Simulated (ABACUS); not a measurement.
Runs of ABACUS 3.10.1 on YSb. It takes space group Fm-3m (No. 225, cubic). Conventional cell: a = 6.190 Å, b = 6.190 Å, c = 6.190 Å, α = 90.00°, β = 90.00°, γ = 90.00°. Around Sb (site symmetry m-3m) lie 6 Y at 3.10 Å. Around Y (site symmetry m-3m) lie 6 Sb at 3.10 Å. 

```tsv
task	potentials or basis	cell	gap on the mesh (eV)	pressure (GPa)	V0 of scaled cells (Å³/atom)	B0 (GPa)
equation of state	PseudoDojo NC SR 0.4.1 PBE standard, DZP LCAO (the cutoffs set its grid)	as given	-	-	(a)	62
single point	PseudoDojo NC SR 0.4.1 PBE standard, DZP LCAO (the cutoffs set its grid)	atoms moved at random, drawn with an rms of 0.05 Å	none	0.8	-	-
single point	PseudoDojo NC SR 0.4.1 PBE standard, TZDP LCAO (the cutoffs set its grid)	as given	none	0.5	-	-
equation of state	PseudoDojo NC SR 0.4.1 PBE standard, TZDP LCAO (the cutoffs set its grid)	as given	-	-	29.92	(b)
single point	PseudoDojo NC SR 0.4.1 PBE standard, DZP LCAO (the cutoffs set its grid)	as given	none	0.7	-	-
```

Alike in all rows: level PBE; no spin polarisation; k mesh 8 × 8 × 8; cutoff (eV) 1361; smearing fermi-dirac 0.05 eV.

Question: Estimate the missing entries.

Answer: (a) 29.98; (b) 61.

Caveats: the atomic orbitals were generated for these runs and aren't a published set; the basis of atomic orbitals isn't converged, which shifts pressures, moduli and gaps.

A k mesh can miss the band edges, and the runs leave out spin-orbit coupling on Sb, Y.

A gap of «none» marks a metal or a gap under the smearing width.

Wall time of the runs with 2 atoms in the input: PBE single point (3 runs), 7.7 to 13 s each; PBE equation of state (2 runs), 55 to 94 s each. They ran on 4 MPI ranks of Intel Xeon at 2.6 GHz (Ice Lake). Launch command: `OMP_NUM_THREADS=1 mpirun -np 4 abacus > log`. The times give a sense of scale, and aren't a controlled comparison. The hosts were shared with other jobs.
